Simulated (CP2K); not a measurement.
# GaP (P6_3mc) in CP2K: a series of runs, part 2 of 2

CP2K 2026.2.

## Step 3: Single point, PBE

File gap_scf.inp:

```
&GLOBAL
  PROJECT gap_scf
  RUN_TYPE ENERGY_FORCE
  PRINT_LEVEL LOW
&END GLOBAL
&FORCE_EVAL
  METHOD QS
  STRESS_TENSOR ANALYTICAL
  &DFT
    BASIS_SET_FILE_NAME BASIS_MOLOPT_UZH
    POTENTIAL_FILE_NAME POTENTIAL_UZH
    &MGRID
      CUTOFF 450
      REL_CUTOFF 60
      NGRIDS 5
    &END MGRID
    &QS
      METHOD GPW
      EPS_DEFAULT 1.0E-10
    &END QS
    &KPOINTS
      SCHEME MONKHORST-PACK 8 8 4
      GAMMA_CENTERED T
      SYMMETRY T
      SYMMETRY_BACKEND SPGLIB
    &END KPOINTS
    &SCF
      SCF_GUESS ATOMIC
      EPS_SCF 1.0E-6
      MAX_SCF 100
      ADDED_MOS 14
      CHOLESKY OFF
      EPS_EIGVAL 1.0E-7
      &DIAGONALIZATION ON
        ALGORITHM STANDARD
      &END DIAGONALIZATION
      &MIXING ON
        METHOD BROYDEN_MIXING
        ALPHA 0.4
        BETA 1.5
        NBUFFER 8
      &END MIXING
      &SMEAR ON
        METHOD GAUSSIAN
        SIGMA [eV] 0.012
      &END SMEAR
    &END SCF
    &XC
      &XC_FUNCTIONAL
        &GGA_X_PBE
        &END GGA_X_PBE
        &GGA_C_PBE
        &END GGA_C_PBE
      &END XC_FUNCTIONAL
    &END XC
    &PRINT
      &KPOINTS ON
      &END KPOINTS
      &MULLIKEN ON
      &END MULLIKEN
      &MO ON
        ENERGIES T
        OCCUPATION_NUMBERS T
        &EACH
          QS_SCF 0
        &END EACH
        ADD_LAST NUMERIC
      &END MO
    &END PRINT
  &END DFT
  &SUBSYS
    &CELL
      A 3.8417188846 0.0000000000 0.0000000000
      B -1.9208594423 3.3270261483 0.0000000000
      C 0.0000000000 0.0000000000 6.3329327300
      PERIODIC XYZ
    &END CELL
    &COORD
      Ga  -0.0000000002 2.2180174323 0.0003450815
      Ga  1.9208594425 1.1090087160 3.1668114465
      P   -0.0000000002 2.2180174323 2.3681717595
      P   1.9208594425 1.1090087160 5.5346381245
    &END COORD
    &KIND Ga
      BASIS_SET TZVP-MOLOPT-PBE-GTH-q13
      POTENTIAL GTH-PBE-q13
    &END KIND
    &KIND P
      BASIS_SET TZVP-MOLOPT-PBE-GTH-q5
      POTENTIAL GTH-PBE-q5
    &END KIND
    &PRINT
      &ATOMIC_COORDINATES ON
      &END ATOMIC_COORDINATES
      &CELL ON
      &END CELL
    &END PRINT
  &END SUBSYS
  &PRINT
    &FORCES ON
    &END FORCES
    &STRESS_TENSOR ON
    &END STRESS_TENSOR
  &END PRINT
&END FORCE_EVAL
```

Potentials or basis: POTENTIAL_UZH Ga GTH-PBE-q13, P GTH-PBE-q5; TZVP-MOLOPT-PBE-GTH basis.

Run with:

```sh
OMP_NUM_THREADS=1 cp2k.psmp -i gap_scf.inp -o gap_scf.out
```

gap_scf.out:

```text

 CP2K| version string:                                       CP2K version 2026.2
 CP2K| Input file name                                               gap_scf.inp

 GLOBAL| Force Environment number                                              1
 GLOBAL| Basis set file name                                    BASIS_MOLOPT_UZH
 GLOBAL| Potential file name                                       POTENTIAL_UZH
 GLOBAL| MM Potential file name                                     MM_POTENTIAL
 GLOBAL| Coordinate file name                                      __STD_INPUT__
 GLOBAL| Method name                                                        CP2K
 GLOBAL| Project name                                                    gap_scf
 GLOBAL| Run type                                                   ENERGY_FORCE
 GLOBAL| FFT library                                                       FFTW3
[... 8 lines left out ...]
 GLOBAL| CPU model name                                                  UNKNOWN

 CELL| Volume [angstrom^3]:                                            80.944375
 CELL| Vector a [angstrom]:       3.842     0.000     0.000   |a| =     3.841719
 CELL| Vector b [angstrom]:      -1.921     3.327     0.000   |b| =     3.841719
 CELL| Vector c [angstrom]:       0.000     0.000     6.333   |c| =     6.332933
 CELL| Angle (b,c), alpha [degree]:                                    90.000000
 CELL| Angle (a,c), beta  [degree]:                                    90.000000
 CELL| Angle (a,b), gamma [degree]:                                   120.000000
 CELL| Numerically orthorhombic:                                              NO
 CELL| Periodicity                                                           XYZ

 CELL_REF| Volume [angstrom^3]:                                        80.944375
 CELL_REF| Vector a [angstrom     3.842     0.000     0.000   |a| =     3.841719
[... 696 lines left out ...]
 MO| Band gap:            0.183425 a.u.          4.991258 eV

 [... the levels of further k-points ...]

 !-----------------------------------------------------------------------------!
                     Mulliken Population Analysis

 #  Atom  Element  Kind  Atomic population                           Net charge
       1     Ga       1         12.599533                              0.400467
       2     Ga       1         12.596606                              0.403394
       3     P        2          5.402283                             -0.402283
       4     P        2          5.401578                             -0.401578
 # Total charge                             36.000000                  0.000000

 !-----------------------------------------------------------------------------!

 ENERGY| Total FORCE_EVAL ( QS ) energy [hartree]           -162.432375446905269

 FORCES| Atomic forces [hartree/bohr]
 FORCES|   Atom     x               y               z               |f|
 FORCES|      1 -4.66228015E-06  2.71680259E-06  1.15829185E-03   1.15830442E-03
 FORCES|      2  4.69012067E-06 -2.73990520E-06 -5.60112872E-03   5.60113135E-03
 FORCES|      3 -8.90052222E-06  5.11305776E-06 -7.63426442E-05   7.70296175E-05
 FORCES|      4  8.90341439E-06 -5.10773415E-06 -1.27427517E-04   1.27840259E-04
 FORCES| Sum     3.07326905E-08 -1.77789947E-08 -4.64660703E-03
 FORCES| Total atomic force                                       4.64660703E-03

 STRESS| Analytical stress tensor [bar]
 STRESS|                        x                   y                   z
 STRESS|      x        2.89532050511E+04  -6.74933067324E+01  -7.34018337355E-03
 STRESS|      y       -6.74933067324E+01   2.88757278337E+04   6.03797089834E-03
 STRESS|      z       -7.34018337355E-03   6.03797089834E-03   3.32189515365E+04
 STRESS| 1/3 Trace                                             3.03492948071E+04
 STRESS| Determinant                                           2.77723826608E+13

 STRESS| Eigenvectors and eigenvalues of the analytical stress tensor [bar]
 STRESS|                        1                   2                   3
 STRESS| Eigenvalues   2.88366459679E+04   2.89922869170E+04   3.32189515365E+04
 STRESS|      x           0.501101507820      0.865388513246     -0.000001743151
 STRESS|      y           0.865388513247     -0.501101507818      0.000001417293
 STRESS|      z          -0.000000353014      0.000002218711      0.999999999997
```

Hardware: 1 thread of Arm Neoverse V2, shared host.

What came out:

- Free energy: -4420.0097 eV
- Pressure: 3.0 GPa
- Band gap on the k mesh: 1.36 eV, direct
- Mulliken charges: Ga +0.40; P -0.40 e

Levels at points of the mesh, in eV from the valence-band top:
| k point | band 15 | band 16 | band 17 | band 18 | band 19 | band 20 | band 21 | band 22 |
| --- | --- | --- | --- | --- | --- | --- | --- | --- |
| (0.00, 0.00, 0.00) | -1.25 | -0.18 | 0.00 | 0.00 | 1.36 | 1.78 | 3.67 | 3.67 |
| (0.00, 0.00, 0.50) | -0.71 | -0.71 | -0.71 | -0.71 | 2.13 | 2.14 | 4.45 | 4.45 |
| (0.00, 0.50, 0.00) | -4.23 | -2.77 | -2.48 | -1.22 | 1.54 | 2.88 | 3.86 | 4.68 |
| (0.00, 0.50, 0.50) | -2.20 | -2.20 | -2.12 | -2.12 | 1.70 | 1.70 | 3.07 | 3.08 |

Caveat: Mulliken charges move with the basis; the basis of atomic orbitals isn't converged, which shifts pressures, moduli and gaps. Expect the measured gap to be larger: semilocal functionals such as PBE lack the derivative discontinuity.
